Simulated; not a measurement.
**CuO (Tenorite) under changes of volume**

One of the cells (10.135 Å³/atom); the others are scaled copies at fixed shape and fractional positions:

```xyz
4
Lattice="2.3418 -1.7113 0.0000 2.3418 1.7113 0.0000 -0.8500 0.0000 5.0579" Properties=species:S:1:pos:R:3 pbc="T T T"
Cu    0.7459   -0.8557    2.5289
Cu    1.1709    0.8557    0.0000
O     1.7043    0.2793    3.7934
O     2.1293   -0.2793    1.2645
```

```yaml
Program: an electronic-structure code
Functional: PBE
Potentials_or_basis: PseudoDojo stringent (PBE files)
Cutoff: 1415 eV
Density_cutoff: 5660 eV
k_mesh: 10 × 10 × 5
Occupations: fermi-dirac, width 0.05 eV
Spin: no spin polarisation
```

```tsv
volume (Å³/atom)	energy over the lowest point (meV/atom)	pressure (GPa)	largest force (eV/Å)
9.527	?	?	?
9.730	29.34	14.0	0.134
9.932	14.58	9.5	0.205
10.135	5.14	5.6	0.269
10.338	0.44	2.0	0.329
10.540	0.00	-1.2	0.383
10.743	3.37	-4.0	0.433
```

Problem. What does the run at 9.527 Å³/atom give?

Solution. Energy over the lowest point 50.03 meV/atom; pressure 18.9 GPa; largest force 0.057 eV/Å.

Worked out: A Birch-Murnaghan fit of order 3 (a polynomial in V^(-2/3)) to the other rows has its minimum at 10.46 Å³/atom with B0 = V·E''(V) = 162 GPa and B' = 4.9 at fixed shape and positions, which overstates the stiffness. It gives 50.16 meV/atom at 9.527 Å³/atom, against the run's 50.03, and -dE/dV = 19.0 GPa, against 18.9.

Energies are extrapolated to zero smearing.

Caveats: the run has no spin polarisation.

Timing: 7 timed runs behind this (PBE single point; inputs of 4 atoms) took 17 to 27 s of wall time each (median 18 s), on 2 threads of Arm Neoverse V1. Launch command: `dft run input.yaml --threads 2 --pin off --max-ram 5120MiB --backend cpu --events-out ev --progress --plain --runs-dir out`. The hosts were shared, so the times are rough. The program was a development build.
